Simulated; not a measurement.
# Structure search for Cr₂B

Computed with an electronic-structure code, DFT PBE, scalar-relativistic, plane waves, PAW. All cells share a 420 eV cutoff and Γ-centred k meshes spaced at most about 0.3 Å⁻¹ (about 0.25 or finer for metals, 2π included). No spin polarisation.

Energies over the elements count from the elements' standard structures at the same level, with no fitted energy shifts.

Temperature and zero-point effects are left out. The comparison covers the computed candidates alone. For metals, differences of a few meV/atom aren't resolved. A magnetic state wasn't ruled out in cells without spin, among them Fddd, I4/mcm, P4/nmm, C2/m, R-3m and others.

Invented guesses and database cells were relaxed alike, and ends that match in structure were merged. ΔE counts from the first row. Coordination counts B atoms around Cr (those within 1.25 times the shortest such distance or 1.15 times the sum of covalent radii; a plus sign parts nearer from farther groups; a slash parts the counts of unlike sites). The ends were matched against large subsets of the Crystallography Open Database and the Materials Project, so a missing match doesn't prove that a structure is unreported.

```tsv
#	reached from	type and space group	atoms	Å³/atom	coordination	ΔE (meV/atom)	gap on mesh (eV)	in databases	checks
1	a Materials Project cell	Fddd (No. 70)	12	9.4	Cr 4	0	0.00	Materials Project	-
2	a cell as deposited in COD	I4/mcm (No. 140)	6	9.4	Cr 4	1	0.00	COD	imaginary modes at Γ (to 94i cm⁻¹)
3	Cu2Sb type (P4/nmm)	P4/nmm (No. 129)	6	9.7	Cr 4/5	232	0.00	no match	-
4	a relaxed cell, shaken at random and relaxed again	C2/m (No. 12)	3	10.2	Cr 4	445	0.00	no match	-
5	cadmium chloride type (R-3m)	anti-cadmium chloride, R-3m (No. 166)	3	10.3	Cr 3	487	0.00	no match	-
6	random cell	I4/mmm (No. 139)	3	10.4	Cr 4	511	0.00	no match	-
7	random cell	P4/mmm (No. 123)	3	10.5	Cr 4	691	0.00	no match	-
8	ThCu2 type (P6/mmm)	P6/mmm (No. 191)	3	10.0	Cr 6	954	0.00	no match	-
9	random cell	P4_2/mmc (No. 131)	6	17.5	Cr 1+2	1788	0.00	no match	-
```

The first two are tied within the noise. The first: Space group Fddd (No. 70), orthorhombic, a = 4.212 Å, b = 7.341 Å, c = 14.582 Å. Cr on its first site is surrounded by 4 B at 2.20 Å, 3 Cr at 2.42–2.44 Å and 8 Cr at 2.71–2.74 Å; Cr on its second site is surrounded by 4 B at 2.19–2.20 Å, 3 Cr at 2.42–2.45 Å and 8 Cr at 2.71–2.74 Å; around B lie 2 B at 2.12 Å and 8 Cr at 2.19–2.20 Å. Its energy over the elements is −0.38 eV/atom. A negative formation energy is needed for stability but isn't enough: competing phases decide. The Crystallography Open Database (COD) lists a cell that the form in I4/mcm (No. 140) matches; that form lies 1 meV/atom higher at this level, which the functional's error, temperature or pressure may reverse in nature.

```cif
data_structure
_symmetry_space_group_name_H-M 'Fddd:1'
_symmetry_Int_Tables_number 70
_cell_length_a 4.2123
_cell_length_b 7.3412
_cell_length_c 14.5823
_cell_angle_alpha 90.000
_cell_angle_beta 90.000
_cell_angle_gamma 90.000
_cell_volume 450.94
loop_
_atom_site_label
_atom_site_type_symbol
_atom_site_symmetry_multiplicity
_atom_site_Wyckoff_symbol
_atom_site_fract_x
_atom_site_fract_y
_atom_site_fract_z
_atom_site_occupancy
Cr1 Cr 16 g 0.75000 0.75000 0.83304 1
Cr2 Cr 16 f 0.25000 0.91500 0.75000 1
B1 B 16 g 0.00000 0.00000 0.87438 1
```

The second: Space group I4/mcm (No. 140), tetragonal, a = 5.135 Å, c = 4.275 Å. Around Cr lie 4 B at 2.19 Å, 3 Cr at 2.41–2.46 Å and 8 Cr at 2.71–2.73 Å; B has 2 B at 2.14 Å and 8 Cr at 2.19 Å. Counting B atoms around Cr, the first and the second both have Cr 4. Shaken at random and relaxed again, row 6 falls into row 4, 66 meV/atom lower, so it is a saddle point or a shallow minimum. Cells without such a test can be saddle points.
